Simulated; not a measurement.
# TiAl: the effect of functional

Crystal: TiAl.

```
Ti Al
1.0
     2.82851    0.00000    0.00000
    -1.41426    2.44956    0.00000
     0.00000    0.00000    4.61486
Ti Al
1 1
Direct
  0.00000 0.00000 0.00000
  0.33333 0.66667 0.50000
```

The cell comes from a database or a generator and needn't be the stable form of this composition.

The cell isn't the ideal one: volume scaled by 0.96.

Alike in all runs:

- Program: an electronic-structure code
- Task: single point
- Potentials or basis: all-electron LAPW, scalar-relativistic
- Basis error allowed: 0.001 eV/atom
- k mesh: 11 × 11 × 6
- Occupations: fermi-dirac, width 0.05 eV
- Spin: no spin polarisation

| functional | cutoff | pressure (GPa) |
| --- | --- | --- |
| LDA | 231 eV (chosen from the basis error) | -2.0 |
| PBEsol | 231 eV (chosen from the basis error) | 1.6 |
| r2SCAN | 232 eV (chosen from the basis error) | ? |

**Question.** What does the run with functional r2SCAN give?

**Answer.** Pressure 3.8 GPa.

Wall times with 2 atoms in the input: r2SCAN single point, 15 s; LDA single point, 18 s; PBEsol single point, 20 s. They ran on one thread of Intel Xeon at 2.7 GHz. This isn't a like-for-like benchmark. The hosts were shared, so the times are rough. The program was a development build.
